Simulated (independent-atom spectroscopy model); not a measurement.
# Microprobe k-ratios of Rb₂CrCl₄

Material: Rb₂CrCl₄, density 2.906 g/cm³ (from a cell in the Crystallography Open Database). k-ratios are calculated against notional pure-element standards by Monte Carlo with 8000 tracks; absorption is included, secondary fluorescence is not, and H to Be give no line.

Beam 10 keV at normal incidence, take-off angle 52.5°.

```
 line  mass share (%)  k-ratio  k / mass fraction  escaping fraction  mean depth (nm)
Rb Lα            46.9    0.426               0.91               0.90              300
Cr Kα            14.3    0.144               1.01               0.98              190
Cl Kα            38.9    0.393               1.01               0.90              280
```

Run: 0.54 s of CPU time on 1 thread of Intel(R) Xeon(R) Processor @ 2.60GHz (shared host), peak memory 0.87 GiB. The time includes the standards where they had not yet been cached.
